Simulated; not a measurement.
(Ga,Al) mixing in the structure of GaN

All numbers below come from DFT PBE, scalar-relativistic, plane waves, PAW. Settings: 420 eV cutoff, 10×10×10 k-mesh, Gaussian smearing of 0.02 eV, no spin polarisation.

The relaxed crystal:

```
Ga N
1.0
     0.00000    2.27424   -2.27424
     4.54848    0.00000    0.00000
    -2.27424   -4.54848   -2.27424
Ga N
3 3
Direct
  0.00000 0.00000 0.00000
  0.33333 0.33333 0.66667
  0.66667 0.66667 0.33333
  0.83333 0.58333 0.66667
  0.16667 0.91667 0.33333
  0.50000 0.25000 0.00000
```

Al takes some of the 3 Ga sites (atoms counted from 1 in the order above); cell and atoms are relaxed within the symmetry of each ordered start. The mixing energy is per mixed site over the two end members in this structure and cell, which needn't be the stable phases, so a gain doesn't show that the mixture is stable. These are small ordered cells, not random alloys. Gaps are Kohn–Sham gaps over the whole zone.

End members: GaN at 11.76 Å³/atom and AlN at 10.67 Å³/atom.

Do Ga and Al mix with a gain or a cost in energy here?

Nearly ideally: 2.3 meV/site at x = 0.333 (sites 1), 1.6 meV/site at x = 0.667 (sites 1 2).

How well does Vegard's rule hold for the volume?

The excess over the straight line is -0.09 % at x = 0.333, -0.12 % at x = 0.667.

The end members' gaps are 1.54 and 3.31 eV. How does the gap bow?

2.27 eV at x = 0.333 (+0.14 eV from the line), 3.06 eV at x = 0.667 (+0.33 eV from the line).

Cost: 4 runs of about 3 core-minutes in all, on Intel Xeon 6975P-C (Granite Rapids) (shared hosts).